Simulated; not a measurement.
# CdCl2: input, output and frames of a trajectory

These are results of DFT PBEsol, scalar-relativistic, plane waves, PAW, not measurements. Settings: plane waves to 420 eV, k-mesh 2×2×1 (shifted by 0.5, 0.5, 0.0 steps), Fermi–Dirac smearing 0.1 eV. The mesh is coarse. No spin polarisation.

18 atoms, starting at 1.04 times the perfect crystal's volume (space group R-3m, the cell as given, not relaxed at this level); Nosé–Hoover thermostat at 1200 K, fixed cell; 27 steps of 12 fs. The run is short and not equilibrated. The time step is too long for these atoms, so the motion is inaccurate.

The calculation finished and met its thresholds.

Command:
```bash
dft run input.yaml --threads 4 --pin off --max-ram 5120MiB --backend cpu --events-out ev --progress --plain --runs-dir out
```

Input:
```yaml
crystal:
  lattice:
    - [-3.9041649307, -6.7622120211, 0.0]
    - [-5.8562473961, -1.1270353369, -5.8957884132]
    - [3.9041649307, -4.5081413474, -5.8957884132]
  atoms:
    - { symbol: Cd, position: [0.8333333333, 0.6666666667, 0.3333333333] }
    - { symbol: Cd, position: [0.6666666667, 0.3333333333, 0.6666666667] }
    - { symbol: Cd, position: [0.3333333333, 0.6666666667, 0.3333333333] }
    - { symbol: Cd, position: [0.1666666667, 0.3333333333, 0.6666666667] }
    - { symbol: Cd, position: [0.5, 0.0, 0.0] }
    - { symbol: Cd, position: [0.0, 0.0, 0.0] }
    - { symbol: Cl, position: [0.7083333333, 0.4166666667, 0.3333333333] }
    - { symbol: Cl, position: [0.5416666667, 0.0833333333, 0.6666666667] }
    - { symbol: Cl, position: [0.2083333333, 0.4166666667, 0.3333333333] }
    - { symbol: Cl, position: [0.0416666667, 0.0833333333, 0.6666666667] }
    - { symbol: Cl, position: [0.375, 0.75, 0.0] }
    - { symbol: Cl, position: [0.875, 0.75, 0.0] }
    - { symbol: Cl, position: [0.125, 0.25, 0.0] }
    - { symbol: Cl, position: [0.9583333333, 0.9166666667, 0.3333333333] }
    - { symbol: Cl, position: [0.625, 0.25, 1.0] }
    - { symbol: Cl, position: [0.4583333333, 0.9166666667, 0.3333333333] }
    - { symbol: Cl, position: [0.7916666667, 0.5833333333, 0.6666666667] }
    - { symbol: Cl, position: [0.2916666667, 0.5833333333, 0.6666666667] }
basis:
  ecutwfc: 420
kpoints:
  mp_grid: { grid: [2, 2, 1], shift: [0.5, 0.5, 0.0] }
hamiltonian:
  xc: pbesol
scf:
  occupations: { method: fermi_dirac, width: 0.1034 }
  lower_state_search: "off"
  convergence: { dr2_threshold: 1.0e-07 }
output:
  forces: true
  stress: true
md:
  timestep: 12.0
  n_steps: 27
  ensemble: nvt_nose_hoover
  temperature: 1200.0
  initial_velocities: maxwell_boltzmann
  seed: 9323
```

Output (its end):
```
...
Harris-Foulkes:  -61850.688448 eV  (|F-HF|=4.91e-8)
Internal energy: -61850.688442 eV  (E = F + TS)
E sigma→0 (E₀):  -61850.688445 eV
Entropy (-TS):   -0.000006 eV (-0.000 meV/atom)
Fermi energy:    5.510543 eV
--- Per-component energies (eV) ---
  E_band       = -3521.242493
  E_kinetic    = 4953.275300
  E_local      = -30537.158243  (includes V_loc(G=0)·N_el)
  E_nonlocal   = 577.988246
  E_hartree    = 13737.099771
  E_xc         = -2315.151421
  E_vxc        = -2770.258961  (∫ρ·V_xc dr)
  E_paw        = -31793.362997  (= ΣΔE_a)
  E_vpaw       = -3219.303908  (= ΣTr[D̂ρ^β])
  E_aug_tail   = 0.001205  (compensation charges beyond the density's cutoff)
  E_ewald      = -16476.373246
  E_core_change = 2.992944  (= ΣΔE_core)
  E_smearing   = -0.000006  (= −TS)
  E_closure    = -0.000000  (closes the sum)
  Σ components = -61850.688448   (vs F -61850.688448, Δ=0.00e0)
--- Forces (eV/Å), atoms counted from 1 ---
  atom   1  Cd     1.15045091     0.36854786    -0.06574559
  atom   2  Cd     0.61102693     0.69935674     0.53892771
  atom   3  Cd    -1.04052618    -0.51547259    -0.47720540
  atom   4  Cd    -0.01893255     0.94276212     0.79357052
  atom   5  Cd    -2.11251108    -0.84148130    -0.40551112
  atom   6  Cd     0.99923629     0.10922371    -0.28272590
  atom   7  Cl     0.06245823    -0.36791960    -1.27234027
  atom   8  Cl    -0.38555331    -0.13379305    -1.08662800
  atom   9  Cl     0.54672344     0.69142069     0.15017985
  atom  10  Cl    -0.34471970     0.05758912     0.58686927
  atom  11  Cl     1.87451107     0.95247050     1.01104678
  atom  12  Cl    -0.12454224     0.02239784     0.04101208
  atom  13  Cl     0.72131415    -0.31207948    -0.43756395
  atom  14  Cl    -0.12394088     0.03755736     0.00415556
  atom  15  Cl    -0.42320769    -0.70552237    -0.39188883
  atom  16  Cl    -0.17877252    -0.06862089     0.62993475
  atom  17  Cl     0.24492510    -0.04103449     0.65501691
  atom  18  Cl    -1.45803392    -0.89544701     0.00885162
  max |Σ_I F_I| component: 9.40e-5 eV/Å
--- Stress (GPa, compression-positive) ---
        0.517279       0.139846       1.102970
        0.139846       0.794425       0.786096
        1.102970       0.786096       0.098468
  P = ⅓ Tr σ = 0.4701 GPa (4.701 kbar)
--- MD trajectory: 27 steps, t = 0.0 → 324.0 fs ---
  final state: T = 1188.4 K   F+E_penalty+E_count = -61850.68844774 eV   E_kin = 2.611523 eV
  conserved energy: peak-to-peak 1.285e-1 eV (7.137e-3 eV/atom) over 324.0 fs
```

Frames along the run (Å, eV/Å; dE is the potential energy from the first frame):

```xyz
18
Lattice="-3.904 -6.762 0.000 -5.856 -1.127 -5.896 3.904 -4.508 -5.896" Properties=species:S:1:pos:R:3:forces:R:3 pbc="T T T" time_fs=0.00 dE_eV=0.0000 T_K=1200
Cd   -5.856   -7.889   -5.896    0.000    0.000    0.000
Cd   -1.952   -7.889   -5.896    0.000    0.000    0.000
Cd   -3.904   -4.508   -5.896    0.000    0.000    0.000
Cd    0.000   -4.508   -5.896    0.000    0.000    0.000
Cd   -1.952   -3.381    0.000    0.000    0.000    0.000
Cd    0.000    0.000    0.000    0.000    0.000    0.000
Cl   -3.904   -6.762   -4.422    0.001    0.009   -0.547
Cl    0.000   -6.762   -4.422    0.001    0.009   -0.547
Cl   -1.952   -3.381   -4.422    0.001    0.009   -0.547
Cl    1.952   -3.381   -4.422    0.001    0.009   -0.547
Cl   -5.856   -3.381   -4.422    0.001    0.009   -0.547
Cl   -7.808   -6.762   -4.422    0.001    0.009   -0.547
Cl   -1.952   -1.127   -1.474   -0.001   -0.009    0.547
Cl   -7.808   -9.016   -7.370   -0.001   -0.009    0.547
Cl    0.000   -9.016   -7.370   -0.001   -0.009    0.547
Cl   -5.856   -5.635   -7.370   -0.001   -0.009    0.547
Cl   -3.904   -9.016   -7.370   -0.001   -0.009    0.547
Cl   -1.952   -5.635   -7.370   -0.001   -0.009    0.547
18
Lattice="-3.904 -6.762 0.000 -5.856 -1.127 -5.896 3.904 -4.508 -5.896" Properties=species:S:1:pos:R:3:forces:R:3 pbc="T T T" time_fs=24.00 dE_eV=0.9920 T_K=763
Cd   -5.800   -7.821   -5.891   -0.315   -0.896    0.367
Cd   -1.971   -7.966   -5.821    0.010    0.390   -0.292
Cd   -4.032   -4.509   -5.907    2.263    1.136    0.750
Cd    0.110   -4.427   -6.014   -0.832   -0.300    0.021
Cd   -1.958   -3.404    0.082   -0.360    0.008   -0.264
Cd   -0.009    0.001    0.045    0.317   -0.167   -0.659
Cl   -3.882   -6.728   -4.414    0.229   -0.466   -0.153
Cl   -0.168   -6.503   -4.567    0.292   -0.803   -0.079
Cl   -2.121   -3.309   -4.517    0.268   -0.028   -0.234
Cl    2.003   -3.619   -4.403   -0.141    0.800   -0.244
Cl   -5.858   -3.439   -4.513   -0.510    0.122    0.206
Cl   -7.844   -6.915   -4.526    0.057    0.717    0.008
Cl   -1.899   -1.079   -1.396    0.101   -0.442   -0.023
Cl   -7.739   -9.005   -7.397   -0.251    0.134    0.418
Cl    0.045   -9.077   -7.517   -0.011    0.292    1.260
Cl   -5.538   -5.704   -7.140   -1.952   -0.480   -1.612
Cl   -4.033   -9.078   -7.312    0.607    0.297    0.011
Cl   -2.024   -5.579   -7.397    0.229   -0.314    0.518
18
Lattice="-3.904 -6.762 0.000 -5.856 -1.127 -5.896 3.904 -4.508 -5.896" Properties=species:S:1:pos:R:3:forces:R:3 pbc="T T T" time_fs=60.00 dE_eV=1.5497 T_K=561
Cd   -5.747   -7.805   -5.845   -0.424   -0.608    0.397
Cd   -1.997   -8.047   -5.735    0.235    0.368   -0.429
Cd   -4.032   -4.418   -5.870    0.573   -0.443   -0.757
Cd    0.200   -4.344   -6.188   -0.782   -1.257    0.277
Cd   -2.005   -3.439    0.176   -0.704   -0.064   -0.690
Cd    0.007   -0.015    0.047    0.351   -0.281   -0.833
Cl   -3.786   -6.805   -4.433   -0.171   -0.110    0.142
Cl   -0.328   -6.355   -4.782    0.734   -0.922    0.649
Cl   -2.285   -3.211   -4.686    0.849   -0.116    1.038
Cl    2.024   -3.730   -4.421   -0.336    1.044    0.062
Cl   -5.998   -3.493   -4.567    0.107    0.043    0.685
Cl   -7.866   -6.923   -4.643    0.249    0.819    0.902
Cl   -1.793   -1.144   -1.314   -0.149   -0.433   -0.657
Cl   -7.721   -8.956   -7.338   -0.563   -0.014   -0.171
Cl    0.106   -9.078   -7.381   -0.225    0.392    0.790
Cl   -5.571   -5.885   -7.250   -0.531    0.997   -0.572
Cl   -4.043   -9.056   -7.261    0.748    0.691   -0.759
Cl   -2.072   -5.581   -7.310    0.039   -0.109   -0.075
18
Lattice="-3.904 -6.762 0.000 -5.856 -1.127 -5.896 3.904 -4.508 -5.896" Properties=species:S:1:pos:R:3:forces:R:3 pbc="T T T" time_fs=84.00 dE_eV=1.1562 T_K=840
Cd   -5.737   -7.838   -5.787   -0.179    0.769   -0.630
Cd   -2.003   -8.080   -5.700    0.352    0.209   -0.424
Cd   -3.964   -4.354   -5.870   -0.447   -0.871   -0.872
Cd    0.212   -4.356   -6.298   -0.546   -0.894    0.118
Cd   -2.079   -3.466    0.204    0.071    0.724   -0.434
Cd    0.042   -0.043   -0.004    0.007   -0.207   -0.004
Cl   -3.738   -6.897   -4.418   -0.704    0.411    0.176
Cl   -0.305   -6.437   -4.821    0.879   -0.223    0.673
Cl   -2.253   -3.165   -4.637    0.750   -0.372    1.011
Cl    1.975   -3.602   -4.427   -0.103    0.277   -0.376
Cl   -6.104   -3.515   -4.474    0.774    0.129    0.145
Cl   -7.836   -6.767   -4.566    0.130   -0.419    0.831
Cl   -1.738   -1.280   -1.375   -0.351    0.187   -0.290
Cl   -7.810   -8.919   -7.313   -0.232   -0.137   -0.095
Cl    0.106   -9.004   -7.114   -0.728   -0.092   -0.562
Cl   -5.782   -5.888   -7.515    0.092    0.329    1.055
Cl   -3.902   -8.915   -7.357    0.270   -0.139   -0.114
Cl   -2.088   -5.611   -7.247   -0.035    0.319   -0.209
18
Lattice="-3.904 -6.762 0.000 -5.856 -1.127 -5.896 3.904 -4.508 -5.896" Properties=species:S:1:pos:R:3:forces:R:3 pbc="T T T" time_fs=120.00 dE_eV=1.9550 T_K=677
Cd   -5.741   -7.828   -5.747   -0.335    0.378   -0.390
Cd   -1.990   -8.092   -5.678   -0.552    1.749    0.088
Cd   -3.886   -4.322   -5.935   -0.316   -0.269    0.495
Cd    0.183   -4.453   -6.466   -0.089   -0.099    0.164
Cd   -2.168   -3.438    0.219    1.491    0.060   -0.096
Cd    0.084   -0.105   -0.076   -1.069    0.280    1.109
Cl   -3.847   -6.919   -4.356   -0.056    0.564   -0.218
Cl   -0.046   -6.601   -4.686   -0.417    0.726    0.439
Cl   -2.017   -3.197   -4.335   -0.258   -0.111   -0.990
Cl    1.861   -3.384   -4.520   -0.131   -1.618    0.324
Cl   -6.048   -3.505   -4.322    0.754    0.283   -0.967
Cl   -7.748   -6.647   -4.226   -0.081   -0.526   -0.484
Cl   -1.753   -1.431   -1.536   -0.346    0.633    0.469
Cl   -7.972   -8.917   -7.309    1.030   -0.461   -0.339
Cl   -0.107   -8.968   -6.908    0.452   -0.931   -1.630
Cl   -6.098   -5.802   -7.622    0.329   -0.167    1.522
Cl   -3.624   -8.749   -7.523   -0.743   -0.758    0.590
Cl   -2.109   -5.560   -7.196    0.336    0.268   -0.087
18
Lattice="-3.904 -6.762 0.000 -5.856 -1.127 -5.896 3.904 -4.508 -5.896" Properties=species:S:1:pos:R:3:forces:R:3 pbc="T T T" time_fs=144.00 dE_eV=1.6228 T_K=905
Cd   -5.764   -7.791   -5.748   -0.468   -0.152   -0.013
Cd   -2.003   -8.012   -5.661   -0.122    0.681    0.404
Cd   -3.852   -4.321   -5.962   -0.380   -0.063    1.048
Cd    0.153   -4.535   -6.578    0.325    0.544    0.426
Cd   -2.146   -3.400    0.225    0.884   -0.701   -0.291
Cd    0.059   -0.137   -0.068   -0.668    0.191    0.700
Cl   -3.961   -6.821   -4.341    0.517    0.427   -0.365
Cl    0.101   -6.603   -4.498   -0.808    0.132   -0.138
Cl   -1.873   -3.255   -4.258   -0.459    0.157   -1.418
Cl    1.757   -3.483   -4.561    0.068   -0.604   -0.122
Cl   -5.854   -3.445   -4.377    0.356    0.209   -0.831
Cl   -7.693   -6.681   -4.033   -0.242   -0.113   -1.053
Cl   -1.833   -1.422   -1.577   -0.061    0.351    0.540
Cl   -7.924   -8.994   -7.357    0.520    0.034   -0.019
Cl   -0.240   -9.111   -7.068    0.850   -0.106   -0.263
Cl   -6.265   -5.762   -7.400    0.361   -0.162    1.084
Cl   -3.546   -8.769   -7.539   -0.863   -0.428    0.599
Cl   -2.069   -5.467   -7.181    0.191   -0.396   -0.290
18
Lattice="-3.904 -6.762 0.000 -5.856 -1.127 -5.896 3.904 -4.508 -5.896" Properties=species:S:1:pos:R:3:forces:R:3 pbc="T T T" time_fs=180.00 dE_eV=2.1447 T_K=804
Cd   -5.840   -7.763   -5.741   -0.073   -1.572    0.644
Cd   -2.032   -7.833   -5.604    0.284   -0.466   -0.057
Cd   -3.816   -4.330   -5.917    1.049   -0.447   -0.150
Cd    0.134   -4.601   -6.707   -0.088    1.340    0.881
Cd   -2.053   -3.388    0.228   -1.641    0.757    1.365
Cd   -0.036   -0.161   -0.002   -0.064    1.071   -0.416
Cl   -3.984   -6.556   -4.425    0.551   -0.176   -0.226
Cl    0.121   -6.614   -4.281   -0.374   -0.885   -1.013
Cl   -1.776   -3.291   -4.529   -0.205    0.311   -0.463
Cl    1.635   -3.778   -4.664    0.537    0.613   -0.091
Cl   -5.491   -3.294   -4.636   -1.194    0.069    1.355
Cl   -7.684   -6.765   -4.025   -0.425    0.012   -0.495
Cl   -1.931   -1.356   -1.518    0.919   -0.873   -0.279
Cl   -7.714   -9.090   -7.436   -0.071    0.419    0.092
Cl   -0.229   -9.357   -7.358    0.250    0.403    0.947
Cl   -6.396   -5.735   -6.837    1.472   -0.069   -2.137
Cl   -3.658   -8.896   -7.388   -0.287    0.476    0.349
Cl   -2.002   -5.463   -7.247   -0.639   -0.983   -0.306
18
Lattice="-3.904 -6.762 0.000 -5.856 -1.127 -5.896 3.904 -4.508 -5.896" Properties=species:S:1:pos:R:3:forces:R:3 pbc="T T T" time_fs=204.00 dE_eV=1.9406 T_K=945
Cd   -5.904   -7.825   -5.703   -0.194   -0.307   -0.037
Cd   -2.036   -7.733   -5.565    0.326   -0.642   -0.417
Cd   -3.744   -4.356   -5.881    0.248    0.204   -1.028
Cd    0.123   -4.571   -6.747   -0.261    0.216    0.235
Cd   -2.060   -3.354    0.294   -0.600   -0.092    0.451
Cd   -0.110   -0.121    0.027    0.353    0.926   -0.608
Cl   -3.890   -6.391   -4.529    0.086   -0.898    0.597
Cl    0.049   -6.773   -4.309   -0.402   -0.400   -0.587
Cl   -1.753   -3.265   -4.833    0.392   -0.626    1.047
Cl    1.642   -3.885   -4.761    0.135    0.667    0.463
Cl   -5.418   -3.178   -4.625   -0.924   -0.334    1.268
Cl   -7.757   -6.821   -4.140   -0.374    0.160    0.037
Cl   -1.855   -1.443   -1.504    0.027   -0.460   -0.299
Cl   -7.573   -9.081   -7.471   -0.333    0.069    0.124
Cl   -0.158   -9.454   -7.395    0.130    0.639    0.763
Cl   -6.252   -5.715   -6.749    0.810    0.521   -1.604
Cl   -3.808   -8.913   -7.207    0.297    0.848   -0.338
Cl   -2.056   -5.643   -7.356    0.280   -0.489   -0.067
18
Lattice="-3.904 -6.762 0.000 -5.856 -1.127 -5.896 3.904 -4.508 -5.896" Properties=species:S:1:pos:R:3:forces:R:3 pbc="T T T" time_fs=240.00 dE_eV=2.3926 T_K=897
Cd   -6.028   -7.914   -5.658    0.077    0.983   -0.558
Cd   -2.026   -7.647   -5.556   -1.237   -1.569   -1.654
Cd   -3.632   -4.375   -5.920   -1.252    0.024   -0.759
Cd    0.086   -4.509   -6.793    0.018   -0.256   -0.063
Cd   -2.092   -3.321    0.419    1.504   -0.734   -0.958
Cd   -0.185   -0.002    0.028    0.586   -1.054    0.094
Cl   -3.754   -6.387   -4.479   -0.808   -0.278    0.961
Cl   -0.158   -7.081   -4.441    1.138    0.979    1.512
Cl   -1.600   -3.459   -4.960    0.133   -0.495    1.325
Cl    1.647   -3.866   -4.775   -0.516    0.296    0.306
Cl   -5.550   -3.096   -4.315   -0.242   -0.498   -0.833
Cl   -7.949   -6.848   -4.319    0.466    0.335    0.164
Cl   -1.750   -1.680   -1.551   -0.618    0.576    0.263
Cl   -7.460   -9.055   -7.482   -0.474   -0.130    0.395
Cl   -0.004   -9.392   -7.268    0.134    0.941   -0.152
Cl   -5.824   -5.574   -6.998   -0.222   -0.102    0.417
Cl   -3.922   -8.712   -7.056    0.605   -0.017   -0.831
Cl   -2.043   -6.020   -7.536    0.708    1.001    0.373
18
Lattice="-3.904 -6.762 0.000 -5.856 -1.127 -5.896 3.904 -4.508 -5.896" Properties=species:S:1:pos:R:3:forces:R:3 pbc="T T T" time_fs=264.00 dE_eV=2.4064 T_K=988
Cd   -6.115   -7.909   -5.661    1.095    0.290   -0.257
Cd   -2.071   -7.674   -5.635   -0.150   -0.709   -0.043
Cd   -3.620   -4.378   -5.999   -0.348   -0.552    0.397
Cd    0.058   -4.480   -6.828    0.028   -0.149    0.318
Cd   -2.033   -3.344    0.455    0.774    0.168   -0.605
Cd   -0.201    0.034    0.027   -0.177   -0.617   -0.013
Cl   -3.790   -6.479   -4.252   -0.433   -0.117   -0.179
Cl   -0.166   -7.146   -4.308    0.408    0.447    0.532
Cl   -1.454   -3.740   -4.772   -1.005    0.378   -0.194
Cl    1.564   -3.781   -4.716    0.477    0.086   -0.389
Cl   -5.703   -3.139   -4.209   -0.248   -0.467   -1.466
Cl   -8.017   -6.804   -4.415    0.688   -0.108    0.544
Cl   -1.790   -1.756   -1.549   -0.361    0.954    0.378
Cl   -7.475   -9.060   -7.420   -0.351    0.127    0.360
Cl    0.129   -9.172   -7.180   -0.124   -0.002    0.055
Cl   -5.552   -5.475   -7.134   -0.474   -0.375    0.455
Cl   -3.886   -8.546   -7.112   -0.431   -0.916   -0.457
Cl   -1.895   -6.126   -7.601    0.632    1.561    0.565
18
Lattice="-3.904 -6.762 0.000 -5.856 -1.127 -5.896 3.904 -4.508 -5.896" Properties=species:S:1:pos:R:3:forces:R:3 pbc="T T T" time_fs=300.00 dE_eV=2.9612 T_K=907
Cd   -6.145   -7.871   -5.684    1.724    0.377    0.169
Cd   -2.148   -7.776   -5.751    0.687    0.085    1.085
Cd   -3.612   -4.429   -6.071    0.936   -0.305    1.402
Cd    0.027   -4.437   -6.844    1.418    1.544    1.337
Cd   -1.881   -3.359    0.464   -1.345   -0.031   -0.403
Cd   -0.241    0.040    0.021    0.054    0.004   -0.291
Cl   -3.972   -6.683   -3.980   -0.125   -0.448   -1.266
Cl   -0.068   -7.139   -3.994   -0.286   -0.207   -0.974
Cl   -1.528   -4.079   -4.555   -1.020    0.594   -0.935
Cl    1.576   -3.606   -4.745    0.381    0.257   -0.441
Cl   -5.998   -3.318   -4.422    1.265    0.737    0.328
Cl   -7.940   -6.788   -4.402    0.093   -0.461    0.507
Cl   -1.938   -1.583   -1.447    0.388    0.892   -0.060
Cl   -7.614   -9.012   -7.237   -0.499    0.340   -0.091
Cl    0.283   -8.850   -7.028   -0.599   -0.827   -0.072
Cl   -5.310   -5.460   -7.254   -1.140   -0.806   -0.101
Cl   -3.949   -8.545   -7.327   -0.150   -0.680    0.273
Cl   -1.525   -5.905   -7.568   -1.784   -1.065   -0.466
18
Lattice="-3.904 -6.762 0.000 -5.856 -1.127 -5.896 3.904 -4.508 -5.896" Properties=species:S:1:pos:R:3:forces:R:3 pbc="T T T" time_fs=324.00 dE_eV=2.5569 T_K=1188
Cd   -6.061   -7.820   -5.694    1.150    0.369   -0.066
Cd   -2.161   -7.847   -5.768    0.611    0.699    0.539
Cd   -3.560   -4.489   -6.043   -1.041   -0.515   -0.477
Cd    0.070   -4.334   -6.783   -0.019    0.943    0.794
Cd   -1.840   -3.367    0.444   -2.113   -0.841   -0.406
Cd   -0.269    0.041    0.001    0.999    0.109   -0.283
Cl   -4.132   -6.913   -4.018    0.062   -0.368   -1.272
Cl   -0.049   -7.161   -3.937   -0.386   -0.134   -1.087
Cl   -1.788   -4.207   -4.572    0.547    0.691    0.150
Cl    1.675   -3.436   -4.853   -0.345    0.058    0.587
Cl   -6.000   -3.331   -4.565    1.875    0.952    1.011
Cl   -7.846   -6.862   -4.285   -0.125    0.022    0.041
Cl   -1.984   -1.281   -1.374    0.721   -0.312   -0.438
Cl   -7.804   -8.913   -7.112   -0.124    0.038    0.004
Cl    0.286   -8.769   -6.929   -0.423   -0.706   -0.392
Cl   -5.345   -5.597   -7.340   -0.179   -0.069    0.630
Cl   -4.046   -8.693   -7.450    0.245   -0.041    0.655
Cl   -1.514   -5.849   -7.592   -1.458   -0.895    0.009
```

Wall time of the runs with 18 atoms in the input: PBEsol single point, 4.1 s; PBEsol dynamics run, 2.2 min. They ran on 4 threads (processor not recorded). Each time covers all that its run computed. The program was a development build.
